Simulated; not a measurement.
# Li3Pb: the cost of one run

Computed with an electronic-structure code (DFT PBE, scalar-relativistic, plane waves, PAW, unless a step's input says otherwise).

## 1. The starting structure

The structure is cubic, space group Fm-3m (No. 225). Conventional cell: a = 6.687 Å, b = 6.687 Å, c = 6.687 Å, α = 90.00°, β = 90.00°, γ = 90.00°. Around Li (site symmetry m-3m) lie 8 Li at 2.90 Å. Around Li (site symmetry -43m) lie 4 Li at 2.90 Å and 4 Pb at 2.90 Å. Pb (site symmetry m-3m) is surrounded by 8 Li at 2.90 Å.

As a file:

```cif
data_structure
_symmetry_space_group_name_H-M 'P 1'
_symmetry_Int_Tables_number 1
_cell_length_a 4.7284
_cell_length_b 4.7284
_cell_length_c 4.7284
_cell_angle_alpha 60.000
_cell_angle_beta 60.000
_cell_angle_gamma 60.000
_cell_volume 74.75
loop_
_atom_site_label
_atom_site_type_symbol
_atom_site_fract_x
_atom_site_fract_y
_atom_site_fract_z
_atom_site_occupancy
Li1 Li 0.50000 0.50000 0.50000 1
Li2 Li 0.25000 0.25000 0.25000 1
Li3 Li 0.75000 0.75000 0.75000 1
Pb1 Pb 0.00000 0.00000 0.00000 1
```

The structure comes from the Crystallography Open Database.

(A quick probe on a coarse mesh, which set the mesh and smearing, is not shown.)

## 3. The relaxation

input.yaml reads:

```yaml
crystal:
  lattice:
    - [0.0, 3.3434996843, 3.3434996843]
    - [3.3434996843, 0.0, 3.3434996843]
    - [3.3434996843, 3.3434996843, 0.0]
  atoms:
    - { symbol: Li, position: [0.5, 0.5, 0.5] }
    - { symbol: Li, position: [0.25, 0.25, 0.25] }
    - { symbol: Li, position: [0.75, 0.75, 0.75] }
    - { symbol: Pb, position: [0.0, 0.0, 0.0] }
basis:
  ecutwfc: 420
kpoints:
  mp_grid: { grid: [12, 12, 12] }
hamiltonian:
  xc: pbe
scf:
  occupations: { method: gaussian, width: 0.1 }
output:
  forces: true
  stress: true
  eigenvalues: true
  write_density: true
  write_potential: true
  elf: true
  volumetric_format: npy
relax:
  adjacent_minimum: "off"
  f_tol: 0.005
  max_steps: 80
  cell: { stress_tol: 0.05 }
```

The run is started by

```console
dft run input.yaml --threads 2 --pin off --max-ram 5632MiB --backend cpu --events-out ev --progress --plain --runs-dir out
```

Q: Estimate wall time and peak memory on 2 threads of Arm Neoverse V1, shared host.

About 9.3 s, with a peak of 0.4 GiB.
